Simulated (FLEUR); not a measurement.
# ErAs (Fm-3m) in FLEUR: convergence with k mesh

Aim: find how far k mesh must go before the results for ErAs settle, at LDA. This setting moves, with any that are tied to it; all else stays.

Everything below comes from runs of FLEUR MaX-R8.1 (later development tree). Logs are shortened: lines on timing, memory, paths and dates and some standing lists are left out, and cuts for length are marked.

## Step 1: Starting point

It takes space group Fm-3m (No. 225, cubic). The conventional cell has a = 5.732 Å, b = 5.732 Å, c = 5.732 Å, α = 90.00°, β = 90.00°, γ = 90.00°. Er (site symmetry m-3m) has 6 As at 2.87 Å as nearest neighbours. As (site symmetry m-3m) is surrounded by 6 Er at 2.87 Å.

## Step 2: With k mesh 2 × 2 × 2

inp.xml

```xml
<?xml version="1.0" encoding="UTF-8" standalone="no"?>
<fleurInput fleurInputVersion="0.39">
   <comment>
      ErAs                                                                                                
   </comment>
   <calculationSetup>
      <cutoffs Kmax="4.3" Gmax="13.3" GmaxXC="13.3" numbands="0"/>
      <scfLoop itmax="60" minDistance="0.00001" maxIterBroyd="15" imix="Anderson" alpha="0.05" precondParam="0.0" spinf="2.0" sdNocoIR="T"/>
      <coreElectrons ctail="T" frcor="F" kcrel="0" coretail_lmax="0"/>
      <xcFunctional name="vwn" relativisticCorrections="F"/>
      <magnetism jspins="2"/>
      <soc l_soc="F" theta="0.0" phi="0.0" spav="F"/>
      <expertModes spex="0" secvar="F"/>
      <geometryOptimization l_f="T" forcealpha="1.0" forcemix="BFGS" epsdisp="0.0005" epsforce="0.0002"/>
      <ldaU l_linMix="F" mixParam="0.05" spinf="1.0"/>
   </calculationSetup>
   <cell>
      <bzIntegration valenceElectrons="43.0" mode="hist" fermiSmearingEnergy="0.00183747">
         <kPointListSelection listName="default-1"/>
         <!-- k-points included here -->
         <xi:include xmlns:xi="http://www.w3.org/2001/XInclude" href="kpts.xml"> </xi:include>
      </bzIntegration>
      <!-- symmetry operations included here -->
      <xi:include xmlns:xi="http://www.w3.org/2001/XInclude" href="sym.xml"> </xi:include>
      <bulkLattice scale="1.0">
         <bravaisMatrix>
            <row-1>    0.0000000000000000     5.4159550731035999     5.4159550731035999</row-1>
            <row-2>    5.4159550731035999     0.0000000000000000     5.4159550731035999</row-2>
            <row-3>    5.4159550731035999     5.4159550731035999     0.0000000000000000</row-3>
         </bravaisMatrix>
      </bulkLattice>
   </cell>
   <atomSpecies>
      <species name="Erbium (Er3.001" element="Er" atomicNumber="68">
         <mtSphere radius="2.66" gridPoints="879" logIncrement="0.015"/>
         <atomicCutoffs lmax="11" lnonsphr="8"/>
         <electronConfig flipSpins="F">
            <coreConfig>(1s1/2) (2s1/2) (2p1/2) (2p3/2) (3s1/2) (3p1/2) (3p3/2) (4s1/2) (3d3/2) (3d5/2) (4p1/2) (4p3/2) (4d3/2) (4d5/2)</coreConfig>
            <valenceConfig>(5s1/2) (5p1/2) (5p3/2) (6s1/2) (4f5/2) (4f7/2)</valenceConfig>
            <stateOccupation state="(4f5/2)" spinUp="3.0" spinDown="2.1428571428571"/>
            <stateOccupation state="(4f7/2)" spinUp="4.0" spinDown="2.8571428571429"/>
         </electronConfig>
         <energyParameters s="6" p="5" d="5" f="4"/>
         <lo type="SCLO" l="0" n="5" eDeriv="0"/>
         <lo type="HELO" l="1" n="6" eDeriv="0"/>
         <lo type="HELO" l="1" n="6" eDeriv="1"/>
         <lo type="SCLO" l="2" n="5" eDeriv="2"/>
         <lo type="SCLO" l="3" n="4" eDeriv="2"/>
      </species>
      <species name="Arsenic (As)" element="As" atomicNumber="33">
         <mtSphere radius="2.28" gridPoints="761" logIncrement="0.016"/>
         <atomicCutoffs lmax="9" lnonsphr="7"/>
         <electronConfig flipSpins="F">
            <coreConfig>(1s1/2) (2s1/2) (2p1/2) (2p3/2) (3s1/2)</coreConfig>
            <valenceConfig>(3p1/2) (3p3/2) (4s1/2) (3d3/2) (3d5/2) (4p1/2) (4p3/2)</valenceConfig>
            <stateOccupation state="(4p1/2)" spinUp="0.500000" spinDown="0.500000"/>
            <stateOccupation state="(4p3/2)" spinUp="1.000000" spinDown="1.000000"/>
         </electronConfig>
         <energyParameters s="4" p="4" d="3" f="4"/>
         <lo type="SCLO" l="1" n="3" eDeriv="0"/>
         <lo type="SCLO" l="1" n="3" eDeriv="1"/>
         <lo type="HELO" l="2" n="4" eDeriv="0"/>
         <lo type="HELO" l="2" n="4" eDeriv="1"/>
         <lo type="SCLO" l="0" n="4" eDeriv="2"/>
         <lo type="SCLO" l="3" n="4" eDeriv="2"/>
      </species>
   </atomSpecies>
   <atomGroups>
      <atomGroup species="Erbium (Er3.001">
         <relPos label="                   1">.0000000000 .0000000000 .0000000000</relPos>
         <force calculate="T" relaxXYZ="TTT"/>
      </atomGroup>
      <atomGroup species="Arsenic (As)">
         <relPos label="                   2">1.000/2.000 1.000/2.000 1.000/2.000</relPos>
         <force calculate="T" relaxXYZ="TTT"/>
      </atomGroup>
   </atomGroups>
   <output dos="F" band="F" slice="F">
      <checks vchk="F" cdinf="F"/>
      <bandDOS minEnergy="-.5*Htr" maxEnergy="0.5*Htr" sigma="0.015" storeEVData="T"/>
      <vacuumDOS vacdos="F" integ="F" star="F" nstars="0" locx1="0.0" locy1="0.0" locx2="0.0" locy2="0.0" nstm="0" tworkf="0.0"/>
      <unfoldingBand unfoldBand="F" supercellX="1" supercellY="1" supercellZ="1"/>
      <plotting iplot="0" polar="F">
         <plot TwoD="T" vec1="  1.0  0.0  0.0" vec2="  0.0  1.0  0.0" vec3="  0.0  0.0  1.0" zero="  0.0  0.0  0.0" file="plot"/>
      </plotting>
      <chargeDensitySlicing numkpt="0" minEigenval="0.0" maxEigenval="0.0" nnne="0" pallst="F"/>
      <specialOutput eonly="F"/>
      <moessbauerParams electricFieldGradient="T" isomerShift="T" coreHyperfine="T" valenceHyperfine="T"/>
      <magneticCircularDichroism mcd="F" energyLo="-10.0" energyUp="0.0"/>
   </output>
  <!-- We include the file relax.xml here to enable relaxations (see documentation) -->
  <xi:include xmlns:xi="http://www.w3.org/2001/XInclude" href="relax.xml"> <xi:fallback/> </xi:include>
</fleurInput>
```

crystal.txt

```
ErAs
&input cartesian=F /
0.0000000000  2.8660000000  2.8660000000
2.8660000000  0.0000000000  2.8660000000
2.8660000000  2.8660000000  0.0000000000
1.8897261246
1.0 1.0 1.0

2
68 0.0000000000  0.0000000000  0.0000000000 : 3.001
33 0.5000000000  0.5000000000  0.5000000000

&kpt div1=2 div2=2 div3=2 gamma=T /
```

Potentials or basis: all-electron, FLAPW.

On the command line:

```
$ inpgen -f crystal.txt -profile fastHighL
$ # inp.xml edited to the form shown
$ fleur_MPI
```

Run time: 46 s. Hardware: 1 thread of Intel Xeon 6975P-C (Granite Rapids), shared host; peak memory 0.07 GiB.

What came out:

```
Free energy                                           : -417685.5698 eV
Band gap on the k mesh                                : none (metal or under the smearing width)
Net moment                                            : 2.98 μB per cell
Site moments                                          : Er +2.60; As +0.08 μB
Valence electrons inside the program's atomic spheres : Er 20.09; As 19.29 (radii Er 2.66, As 2.28 bohr)
```

## Step 3: With k mesh 3 × 3 × 3

inp.xml is that of step 2.

Edit crystal.txt of step 2 so:

```diff
@@ -12,2 +12,2 @@
 
-&kpt div1=2 div2=2 div3=2 gamma=T /
+&kpt div1=3 div2=3 div3=3 gamma=T /
```

Potentials or basis: all-electron, FLAPW.

On the command line:

```
$ inpgen -f crystal.txt -profile fastHighL
$ # inp.xml edited to the form shown
$ fleur_MPI
```

Run time: 43 s. Hardware: 1 thread of Intel Xeon 6975P-C (Granite Rapids), shared host; peak memory 0.07 GiB.

Results:

```yaml
Free_energy: -417686.2630 eV
Band_gap_on_the_k_mesh: none (metal or under the smearing width)
Net_moment: 2.67 μB per cell
Site_moments: Er +2.55; As +0.07 μB
Valence_electrons_inside_the_program's_atomic_spheres: Er 20.07; As 19.31 (radii Er 2.66, As 2.28 bohr)
```

## Step 4: With k mesh 4 × 4 × 4

inp.xml is that of step 3.

Edit crystal.txt of step 3 so:

```diff
@@ -12,2 +12,2 @@
 
-&kpt div1=3 div2=3 div3=3 gamma=T /
+&kpt div1=4 div2=4 div3=4 gamma=T /
```

On the command line:

```
$ inpgen -f crystal.txt -profile fastHighL
$ # inp.xml edited to the form shown
$ fleur_MPI
```

Wall time 79 s (1 thread of Intel Xeon 6975P-C (Granite Rapids), shared host); peak memory 0.07 GiB.

Results:

* Free energy: -417686.3439 eV
* Band gap on the k mesh: none (metal or under the smearing width)
* Net moment: 2.60 μB per cell
* Site moments: Er +2.56; As +0.03 μB
* Valence electrons inside the program's atomic spheres: Er 20.07; As 19.29 (radii Er 2.66, As 2.28 bohr)

## Step 5: With k mesh 6 × 6 × 6

inp.xml is that of step 4.

Edit crystal.txt of step 4 so:

```diff
@@ -12,2 +12,2 @@
 
-&kpt div1=4 div2=4 div3=4 gamma=T /
+&kpt div1=6 div2=6 div3=6 gamma=T /
```

On the command line:

```
$ inpgen -f crystal.txt -profile fastHighL
$ # inp.xml edited to the form shown
$ fleur_MPI
```

Wall time 2.3 min (1 thread of Intel Xeon 6975P-C (Granite Rapids), shared host); peak memory 0.07 GiB.

What came out:

- Free energy: -417686.3639 eV
- Band gap on the k mesh: none (metal or under the smearing width)
- Net moment: 2.64 μB per cell
- Site moments: Er +2.58; As +0.03 μB
- Valence electrons inside the program's atomic spheres: Er 20.06; As 19.29 (radii Er 2.66, As 2.28 bohr)

## Step 6: With k mesh 7 × 7 × 7

inp.xml is that of step 5.

Edit crystal.txt of step 5 so:

```diff
@@ -12,2 +12,2 @@
 
-&kpt div1=6 div2=6 div3=6 gamma=T /
+&kpt div1=7 div2=7 div3=7 gamma=T /
```

Potentials or basis: all-electron, FLAPW.

On the command line:

```
$ inpgen -f crystal.txt -profile fastHighL
$ # inp.xml edited to the form shown
$ fleur_MPI
```

Wall time 2.4 min (1 thread of Intel Xeon 6975P-C (Granite Rapids), shared host); peak memory 0.07 GiB.

What came out:

```yaml
Free_energy: -417686.3641 eV
Band_gap_on_the_k_mesh: none (metal or under the smearing width)
Net_moment: 2.71 μB per cell
Site_moments: Er +2.61; As +0.05 μB
Valence_electrons_inside_the_program's_atomic_spheres: Er 20.06; As 19.29 (radii Er 2.66, As 2.28 bohr)
```

## Step 7: With k mesh 8 × 8 × 8

inp.xml is that of step 6.

Edit crystal.txt of step 6 so:

```diff
@@ -12,2 +12,2 @@
 
-&kpt div1=7 div2=7 div3=7 gamma=T /
+&kpt div1=8 div2=8 div3=8 gamma=T /
```

On the command line:

```
$ inpgen -f crystal.txt -profile fastHighL
$ # inp.xml edited to the form shown
$ fleur_MPI
```

Run time: 3.4 min. Hardware: 1 thread of Intel Xeon 6975P-C (Granite Rapids), shared host; peak memory 0.08 GiB.

Results:

```yaml
Free_energy: -417686.3610 eV
Band_gap_on_the_k_mesh: none (metal or under the smearing width)
Net_moment: 2.71 μB per cell
Site_moments: Er +2.61; As +0.05 μB
Valence_electrons_inside_the_program's_atomic_spheres: Er 20.06; As 19.29 (radii Er 2.66, As 2.28 bohr)
```

## Step 8: With k mesh 10 × 10 × 10

inp.xml is that of step 7.

Edit crystal.txt of step 7 so:

```diff
@@ -12,2 +12,2 @@
 
-&kpt div1=8 div2=8 div3=8 gamma=T /
+&kpt div1=10 div2=10 div3=10 gamma=T /
```

On the command line:

```
$ inpgen -f crystal.txt -profile fastHighL
$ # inp.xml edited to the form shown
$ fleur_MPI
```

Run time: 5.2 min. Hardware: 1 thread of Intel Xeon 6975P-C (Granite Rapids), shared host; peak memory 0.08 GiB.

What came out:

| Item | Value |
| --- | --- |
| Free energy | -417686.3629 eV |
| Band gap on the k mesh | none (metal or under the smearing width) |
| Net moment | 2.71 μB per cell |
| Site moments | Er +2.61; As +0.04 μB |
| Valence electrons inside the program's atomic spheres | Er 20.06; As 19.29 (radii Er 2.66, As 2.28 bohr) |

## Step 9: With k mesh 12 × 12 × 12

inp.xml is that of step 8.

Edit crystal.txt of step 8 so:

```diff
@@ -12,2 +12,2 @@
 
-&kpt div1=10 div2=10 div3=10 gamma=T /
+&kpt div1=12 div2=12 div3=12 gamma=T /
```

Potentials or basis: all-electron, FLAPW.

On the command line:

```
$ inpgen -f crystal.txt -profile fastHighL
$ # inp.xml edited to the form shown
$ fleur_MPI
```

Log:

```text
Welcome to FLEUR        (www.flapw.de)
      MaX-Release 8.1          (www.max-centre.eu)

 ========== k-point set info ==========
 Selected k-point list: default-1
 k-point list type: mesh
 12 x 12 x 12
 Number of k points: 72

 ------------Calculation Setup---------------------------
 Number of MPI-tasks      :            1
 Number of PE/node        :            1
 Number of OMP-threads    :            1
 Most efficient MPI parallelization for:
           1           2           3           4           6           8           9          12          18          24          36          72
 Additional eigenvalue parallelization possible
 Number of basis functions:          528
 Approximate size of matrices (H+S) per k-point:         0.004 GB
 --------------------------------------------------------
 Iteration:     1   Distance:      82.94861639 me/bohr^3
 Iteration:     2   Distance:      27.46391962 me/bohr^3
 Iteration:     3   Distance:      18.13204678 me/bohr^3
 Iteration:     4   Distance:      12.92571040 me/bohr^3
 Iteration:     5   Distance:      18.22698972 me/bohr^3
 Iteration:     6   Distance:       9.00340822 me/bohr^3
 Iteration:     7   Distance:       4.96432296 me/bohr^3
 Iteration:     8   Distance:       3.73636836 me/bohr^3
 Iteration:     9   Distance:       1.31420495 me/bohr^3
 Iteration:    10   Distance:       5.98745576 me/bohr^3
[... 13 lines left out ...]
 Iteration:    24   Distance:       0.00459679 me/bohr^3
 Iteration:    25   Distance:       0.00188620 me/bohr^3
 Iteration:    26   Distance:       0.00035191 me/bohr^3
 Iteration:    27   Distance:       0.00022610 me/bohr^3
 Iteration:    28   Distance:       0.00009074 me/bohr^3
 Iteration:    29   Distance:       0.00016860 me/bohr^3
 Iteration:    30   Distance:       0.00014896 me/bohr^3
 Iteration:    31   Distance:       0.00008388 me/bohr^3
 Iteration:    32   Distance:       0.00001078 me/bohr^3
 Iteration:    33   Distance:       0.00000387 me/bohr^3

 ********************************************************************
 Run finished successfully
 Stop message:
   Structural relaxation: Done
 ********************************************************************
```

It took 8.3 min on 1 thread of Intel Xeon 6975P-C (Granite Rapids), shared host; peak memory 0.09 GiB.

Results:

* Free energy: -417686.3631 eV
* Band gap on the k mesh: none (metal or under the smearing width)
* Net moment: 2.72 μB per cell
* Site moments: Er +2.61; As +0.05 μB
* Valence electrons inside the program's atomic spheres: Er 20.06; As 19.29 (radii Er 2.66, As 2.28 bohr)

## Step 10: The series at a glance

```csv
k mesh,"energy less the tightest run, at zero smearing (meV/atom)",largest site moment (μB),SCF cycles,CPU time (s),peak memory (GiB)
2 × 2 × 2,395.57,2.60,43,46,0.07
3 × 3 × 3,51.96,2.55,34,43,0.07
4 × 4 × 4,10.38,2.56,39,79,0.07
6 × 6 × 6,-0.07,2.58,38,140,0.07
7 × 7 × 7,-0.64,2.61,34,150,0.07
8 × 8 × 8,1.29,2.61,34,210,0.08
10 × 10 × 10,0.04,2.61,32,310,0.08
12 × 12 × 12,0.00,2.61,34,490,0.09
```

Against the tightest run, the energy stays within 1 meV/atom from 10 × 10 × 10 on; the largest site moment stays within 0.02 μB from 7 × 7 × 7 on. Meshes of other sizes hit other points, so gaps and Fermi surfaces needn't settle smoothly. The tightest run that finished is the yardstick and may itself not be fully converged.

Caveats: the magnetic or orbital state may not be the lowest; spin-orbit coupling is left out, which moves the levels of the heavy elements; without U or exact exchange the f levels are misplaced, which can close gaps and shift moments and volumes.
